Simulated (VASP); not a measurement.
## KMnF3 under changes of volume

One of the cells (13.763 Å³/atom); the others are scaled copies at fixed shape and fractional positions:

```xyz
5
Lattice="4.0979 0.0000 0.0000 0.0000 4.0979 0.0000 0.0000 0.0000 4.0979" Properties=species:S:1:pos:R:3 pbc="T T T"
Mn    0.0000    0.0000    0.0000
K     2.0489    2.0489    2.0489
F     0.0000    0.0000    2.0489
F     0.0000    2.0489    0.0000
F     2.0489    0.0000    0.0000
```

```yaml
Program: VASP 6.6.1
Functional: LDA
Potentials_or_basis: VASP PAW LDA potentials, release 64 (Mn_pv, K_sv, F)
Cutoff: 520 eV
k_mesh: 6 × 6 × 6
Occupations: gaussian, width 0.02 eV
Spin: collinear spin, ferromagnetic start
Starting_moments: "[4.0, 0.0, 0.0, 0.0, 0.0] μB"
```

```tsv
volume (Å³/atom)	energy over the lowest point (meV/atom)	pressure (GPa)	gap on the mesh (eV)
13.212	7.97	4.0	0.39
13.488	2.30	2.0	0.51
13.763	0.00	0.2	0.62
14.038	?	?	?
14.313	3.77	-2.9	0.82
```

Problem. What does the run at 14.038 Å³/atom give?

Solution. Energy over the lowest point 0.59 meV/atom; pressure -1.4 GPa; gap on the mesh 0.73 eV.

Worked out: A Birch-Murnaghan fit of order 2 (a polynomial in V^(-2/3)) to the other rows has its minimum at 13.84 Å³/atom with B0 = V·E''(V) = 83 GPa. It gives 0.55 meV/atom at 14.038 Å³/atom, against the run's 0.59, and -dE/dV = -1.1 GPa, against -1.4. A straight line through the other rows of the gap, of slope 5.35 eV per unit of ln V, gives 0.72 eV, against the run's 0.73.

Energies are extrapolated to zero smearing.

Caveats: a cell with one magnetic atom can't hold antiferromagnetic order, which such compounds often take.

A mesh can miss the band edges.

Time and hardware: 5 timed runs behind this (LDA equation of state; inputs of 5 atoms) needed 17 to 18 s of wall time each (median 18 s), on 2 MPI ranks of AMD EPYC 9R45 (Zen 5). Launch command: `mpirun -np 2 vasp_std > vasp.out`. The hosts were shared with other jobs, which can slow a run.
